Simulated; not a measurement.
LiHF2:

```
F Li H
1.0
     1.46698    0.84696    4.36669
    -1.46698    0.84696    4.36669
     0.00000   -1.69393    4.36669
F Li H
2 1 1
Direct
  0.58670 0.58670 0.58670
  0.41330 0.41330 0.41330
  0.00000 0.00000 0.00000
  0.50000 0.50000 0.50000
```

The cell comes from a database or a generator and needn't be the stable form of this composition.

```yaml
Program: an electronic-structure code
Task: relaxation of cell and atoms
Functional: PBE
Potentials_or_basis: built-in PAW
Cutoff: "420 eV (not typed: the program's choice for these potentials)"
k_mesh: 11 × 11 × 11
Occupations: fermi-dirac, width 0.05 eV
Spin: no spin polarisation
```

At the start: volume 8.14 Å³/atom.

Task: Where does the relaxation end?

Result: It ends after 10 steps and the volume is 8.88 Å³/atom (+9.1 %); space group R-3m (No. 166, to 0.05 Å).

Step by step:
| step | energy change (eV) | largest force (eV/Å) | volume (Å³) |
| --- | --- | --- | --- |
| 1 | 0.0000 | 0.0530 | 32.55 |
| 2 | -0.0153 | 0.0518 | 33.48 |
| 3 | -0.0196 | 0.0048 | 34.70 |
| 4 | -0.0194 | 0.0006 | 34.73 |
| 5 | -0.0357 | 0.0013 | 34.73 |
| 6 | -0.0352 | 0.0019 | 35.26 |
| 7 | -0.0344 | 0.0029 | 35.43 |
| 8 | -0.0382 | 0.0031 | 35.43 |
| 9 | -0.0378 | 0.0014 | 35.52 |
| 10 | -0.0383 | 0.0013 | 35.52 |

Final structure:
```
F Li H
1.0
     1.52388    0.87981    4.41557
    -1.52388    0.87981    4.41557
     0.00000   -1.75963    4.41557
F Li H
2 1 1
Direct
  0.58653 0.58653 0.58653
  0.41347 0.41347 0.41347
  0.00000 0.00000 0.00000
  0.50000 0.50000 0.50000
```

Caveat: the plane-wave basis is chosen anew once the cell has moved, so the energies of steps on either side of that aren't comparable; the pressure holds a Pulay correction of +0.7 GPa for the finite cutoff.

The PBE cell relaxation behind this (4 atoms in its input) took 23 s of wall time on 2 threads of Arm Neoverse V1, with a peak memory of 0.36 GiB. Launch command: `dft run input.yaml --threads 2 --pin off --max-ram 5632MiB --backend cpu --events-out ev --progress --plain --runs-dir out`. The host was shared, and the program was a development build.
